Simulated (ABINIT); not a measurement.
Crystal: RbAu.

```
Au Rb
1.0
     4.09800    0.00000    0.00000
     0.00000    4.09800    0.00000
     0.00000    0.00000    4.09800
Au Rb
1 1
Direct
  0.00000 0.00000 0.00000
  0.50000 0.50000 0.50000
```

Base run:

| Item | Value |
| --- | --- |
| Program | ABINIT 10.8.3 (patched build) |
| Functional | PBEsol |
| Potentials or basis | PseudoDojo NC SR PBEsol v0.4.1 standard |
| Cutoff | 1034 eV |
| k mesh | 7 × 7 × 7 |
| Occupations | fermi-dirac, width 0.05 eV |
| Spin | no spin polarisation |

Its results: pressure -0.8 GPa.

**Question.** The run is repeated on the same cell with these changes: functional from PBEsol to r2SCAN; potentials or basis from PseudoDojo NC SR PBEsol v0.4.1 standard to JTH PAW PBE v2.0; cutoff from 1034 eV to 653 eV; valence electrons from 28 to 20. What comes out?

**Answer.** Pressure 0.1 GPa.

Caveats: the PAW data sets were made with another functional, which shifts forces and pressure a little (some runs).

Wall time of the runs with 2 atoms in the input: PBEsol single point, 13 s; r2SCAN band structure, 59 s. They ran on 4 MPI ranks of Intel Xeon 6975P-C (Granite Rapids). The times give a sense of scale, and aren't a controlled comparison. The hosts were shared with other jobs.
